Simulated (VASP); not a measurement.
Crystal: In3GaN4.

```xyz
8
Lattice="3.4929 0.0000 0.0000 -1.7464 3.0249 0.0000 0.0000 0.0000 11.3549" Properties=species:S:1:pos:R:3 pbc="T T T"
In    0.0000    2.0166    5.5698
In    0.0000    2.0166    0.0958
In    0.0000    0.0000    8.5111
Ga    0.0000    0.0000    2.8017
N     0.0000    2.0166    9.2691
N     0.0000    2.0166    3.3657
N     0.0000    0.0000    6.3371
N     0.0000    0.0000    0.8484
```

The cell comes from a database or a generator and needn't be the stable form of this composition.

| Property | Result |
| --- | --- |
| Program | VASP 6.6.1 |
| Task | single point |
| Functional | PBE |
| Potentials or basis | VASP PAW PBE potentials, release 64 (In_d, Ga_d, N) |
| Cutoff | 520 eV |
| k mesh | 9 × 9 × 3 |
| Occupations | fermi-dirac, width 0.05 eV |
| Spin | no spin polarisation |

On this cell: pressure 0.2 GPa; largest force 0.065 eV/Å; band gap on the k mesh none (metal or under the smearing width).

The same run follows on a disturbed copy (atoms moved at random, drawn with an rms of 0.05 Å):

```
In Ga N
1.0
     3.49288    0.00000    0.00000
    -1.74644    3.02492    0.00000
     0.00000    0.00000   11.35486
In Ga N
3 1 4
Direct
  0.31798 0.65425 0.48733
  0.33935 0.67133 0.00872
  0.00321 0.00306 0.74935
  0.99075 0.99444 0.24595
  0.33912 0.66361 0.81485
  0.33559 0.67293 0.29551
  0.99646 0.99886 0.56112
  0.00933 0.01215 0.07648
```

What changes?

The energy (extrapolated to zero smearing) moves by +6.9 meV/atom; pressure 0.3 GPa; largest force 0.844 eV/Å; band gap on the k mesh none (metal or under the smearing width).

Forces on the atoms (eV/Å):
```
In   0.177  0.321  0.641
In  -0.021  0.197 -0.177
In   0.174 -0.189  0.105
Ga   0.153  0.223  0.147
N   -0.204  0.202  0.463
N   -0.119 -0.191 -0.048
N   -0.138 -0.276 -0.785
N   -0.021 -0.287 -0.346
```

Stress tensor (GPa, compression positive):
```
-1.21  0.09 -0.27
 0.09  0.55 -0.31
-0.27 -0.31  1.42
```

Cost: of two timed runs behind this (PBE single point; inputs of 8 atoms), the shorter took 3.1 min of wall time and the longer 12 min, on one MPI rank of Intel Xeon Platinum 8375C (Ice Lake). Launch command: `mpirun -np 1 vasp_std > vasp.out`. The hosts were shared with other jobs, which can slow a run.
